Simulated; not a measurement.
**How much do the gradients of Al₂SiO₅ depend on the method?**

Cell: a computed structure from the Materials Project (it need not be an observed phase).

Space group Pnnm (No. 58); a = 7.7836, b = 7.8872, c = 5.5541 Å.

```csv
site,Wyckoff,site symmetry,x,y,z
Al1,4e,..2,0.0000,0.0000,0.2421
Al5,4g,..m,0.1299,0.6384,0.0000
Si,4g,..m,0.2458,0.2513,0.0000
O13,8h,1,0.7294,0.3671,0.7399
O21,4g,..m,0.3973,0.9001,0.5000
O25,4g,..m,0.4229,0.3626,0.5000
O29,4g,..m,0.4247,0.3622,0.0000
```

One atom of each set is listed.

First run. Level of theory: DFT, PBE, plane waves and PAW, scalar-relativistic, 420 eV cutoff, Γ-centred 3×3×5 k-points, Fermi–Dirac smearing 0.02 eV.

```
site  V_zz (10²¹ V/m²)     η
 Al1              3.75  0.07
 Al5              1.54  0.72
  Si              1.88  0.53
 O13             -7.18  0.55
 O21              4.52  0.83
 O25             -5.07  0.24
 O29             -6.28  0.89
```

Second run. The same atoms and settings, except that the functional is r2SCAN and the cutoff is 500 eV.

Task: What does the second run give?

Result: 

| site | V_zz | η | change of V_zz |
| --- | --- | --- | --- |
| Al1 | 3.70 | 0.07 | -0.05 |
| Al5 | 1.50 | 0.72 | -0.04 |
| Si | 1.85 | 0.53 | -0.03 |
| O13 | -7.09 | 0.56 | +0.09 |
| O21 | 4.37 | 0.75 | -0.15 |
| O25 | -5.05 | 0.21 | +0.02 |
| O29 | -6.21 | 0.89 | +0.07 |

The largest change of V_zz is on O21, from 4.52 to 4.37. In per cent, |V_zz| changes by -2 to -1 on Al, -2 on Si, -3 to 0 on O (all sites that start above 0.5).

For the first run: At this cell the PBE pressure is 6 GPa, so with PBE the cell would grow if it were relaxed. The entry's cell may itself be off.
For the second run: With these PAW files V_zz is typically within 2 to 3 % of all-electron values, but misses above 10 % occur on Al.

Time and hardware: of two timed runs behind this (inputs of 32 atoms), the shorter needed 68 s of wall time and the longer 2.2 min, on one thread of Arm Neoverse V1. Launch command: `dft run input.yaml --threads 1 --pin off --max-ram 2560MiB --backend cpu --events-out ev --progress --plain --runs-dir out`. The hosts were shared with other jobs. The program was a development build.
